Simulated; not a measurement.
**AgBr: independent-particle optics**

How does AgBr absorb light if electrons and holes don't interact? Plan: HSE06 for the gap; optics with PBE on 6×6×6; optics with r2SCAN on 6×6×6; optics with PBE and scissors to the HSE06 gap on 6×6×6; optics with PBE with spin-orbit coupling on 6×6×6.

The COD entry's cell or inner coordinates are ideal or old and differ from later refinements, so a difference from it is no clean test against experiment.

Method: plane waves, PAW; no local fields, no excitons.

### Step 1. The system as given

The structure is cubic, space group Fm-3m (No. 225). Conventional cell: a = 5.786 Å, b = 5.786 Å, c = 5.786 Å, α = 90.00°, β = 90.00°, γ = 90.00°. Around Ag (site symmetry m-3m) lie 6 Br at 2.89 Å. Around Br (site symmetry m-3m) lie 6 Ag at 2.89 Å.

As a file:

```cif
data_structure
_symmetry_space_group_name_H-M 'Fm-3m'
_symmetry_Int_Tables_number 225
_cell_length_a 5.7855
_cell_length_b 5.7855
_cell_length_c 5.7855
_cell_angle_alpha 90.000
_cell_angle_beta 90.000
_cell_angle_gamma 90.000
_cell_volume 193.65
loop_
_atom_site_label
_atom_site_type_symbol
_atom_site_symmetry_multiplicity
_atom_site_Wyckoff_symbol
_atom_site_fract_x
_atom_site_fract_y
_atom_site_fract_z
_atom_site_occupancy
Ag1 Ag 4 a 0.00000 0.00000 0.00000 1
Br1 Br 4 b 0.50000 0.00000 0.00000 1
```

Cell and atoms come from an earlier r2SCAN relaxation.

### Step 2. A hybrid for the gap

input.yaml reads:

```yaml
crystal:
  lattice:
    - [0.0, 2.8927622861, 2.8927622861]
    - [2.8927622861, 0.0, 2.8927622861]
    - [2.8927622861, 2.8927622861, 0.0]
  atoms:
    - { symbol: Ag, position: [0.0, 0.0, 0.0] }
    - { symbol: Br, position: [0.5, 0.5, 0.5] }
kpoints:
  mp_grid: { grid: [4, 4, 4] }
  band_path:
    path:
      - [0.0, 0.0, 0.0]
      - [0.5, 0.0, 0.5]
      - [0.625, 0.25, 0.625]
      - [0.375, 0.375, 0.75]
      - [0.5, 0.5, 0.5]
      - [0.5, 0.25, 0.75]
      - [0.0, 0.0, 0.5]
    npoints: 1
hamiltonian:
  xc: hse06
scf:
  occupations: { method: fixed }
  n_extra_bands: 4
output:
  forces: true
  stress: true
  eigenvalues: true
```

Launch:

```console
$ dft run input.yaml --threads 4 --pin off --max-ram 3686MiB --backend cpu --events-out ev --progress --plain --runs-dir out
```

The runs that follow: Optics, PBE; Optics, r2SCAN; Optics, PBE with a scissors shift; Optics, PBE with spin-orbit coupling.

Before running them: what should the planned runs give, taken together? Wanted: ε∞, PBE; ε∞, r2SCAN; ε∞, PBE with spin-orbit coupling; tallest peak of ε₂, PBE; tallest peak of ε₂, r2SCAN; tallest peak of ε₂, PBE with spin-orbit coupling; HSE06 direct gap.

The runs gave:

| quantity | value |
| --- | --- |
| ε∞, PBE | 6.31 |
| ε∞, r2SCAN | 5.36 |
| ε∞, PBE + 1.25 eV scissors | 5.37 |
| ε∞, PBE with spin-orbit coupling | 6.11 |
| tallest peak of ε₂, PBE | 12.9 at 4.40 eV |
| tallest peak of ε₂, r2SCAN | 10.6 at 4.95 eV |
| tallest peak of ε₂, PBE + 1.25 eV scissors | 12.9 at 5.65 eV |
| tallest peak of ε₂, PBE with spin-orbit coupling | 12.9 at 4.40 eV |
| HSE06 direct gap | 3.78 eV |

**Reading.** PBE + 1.25 eV scissors has the widest direct gap (3.78 eV) and PBE with spin-orbit coupling the narrowest (2.35 eV); ε∞ is 5.37 and 6.11. Spin-orbit coupling moves the direct gap by -0.18 eV; ε∞ doesn't compare between these two runs, as the bands summed differ. Local fields and excitons are left out: both change ε∞, and without excitons the onset lacks its lines.

**Sources of the measured values.**

The firmest quantities here are the spin-orbit separations in X-ray photoemission from powders, since a rigid shift of the energy scale leaves them unchanged. The Br 3d separation is about 1.1 eV in a hydrothermal powder with metallic silver at its surface [4] and about 1.2 eV in solvothermal microcrystals made from LiBr with PVP [3]. The latter also give an Ag 3d separation of 6.0 eV [3].

The absolute Br 3d₅/₂ and 3d₃/₂ binding energies differ more: 67.9 and 69.0 eV for the hydrothermal powder [4], against 66.8 and 68.0 eV for the microcrystals, referred to C 1s at 284.6 eV [3]. Charge referencing may account for much of the offset. On the same scale, the microcrystals give Ag 3d₅/₂ at 367.5 eV and 3d₃/₂ at 373.5 eV, assigned to Ag⁺ in AgBr or Ag₂O [3]. The spin-orbit labels printed in [3] are interchanged and are corrected here.

For the optical gap, an absorption edge near 470 nm in precipitated particles converts to 2.64 eV [2], close to the usual indirect gap of about 2.6 eV. Lattice vibrations lower this gap relative to a static-lattice calculation.

Two gap values are more doubtful. Diffuse reflectance of microcrystals made from KBr gives about 2.40 eV [3], which is low for AgBr. A Tauc plot of (Ahν)² for a precipitated powder gives 2.60 eV [1], but that form presumes direct transitions, which in AgBr begin far higher.

Sources

[1] "Hydrothermal and Co-Precipitation Combined with Photo-Reduced Preparation of Ag/AgBr/MgBi2O6 Composites for Visible Light Degradation Toward Organics" (2024, doi:10.3390/nano14231865)
[2] "Magnetically Separable Fe3O4/AgBr Hybrid Materials: Highly Efficient Photocatalytic Activity and Good Stability" (2015, doi:10.1186/s11671-015-0952-x)
[3] "Shape tailoring of AgBr microstructures: effect of the cations of different bromide sources and applied surfactants" (2021, doi:10.1039/d0ra09144h)
[4] "Photocatalytic degradation of 2,4-dichlorophenol using nanomaterials silver halide catalysts" (2024, doi:10.1007/s11356-024-31921-1)

From a printed reference work, monograph, for a bulk crystal of AgBr: high-frequency dielectric constant 4.62.

Time and hardware: 5 timed runs behind this (inputs of 2 atoms) took 3.3 to 21 s of wall time each (median 5.6 s), on 4 threads of Arm Neoverse V1. Among them: HSE06 single point, 11 s. The hosts were shared, and the program was a development build.
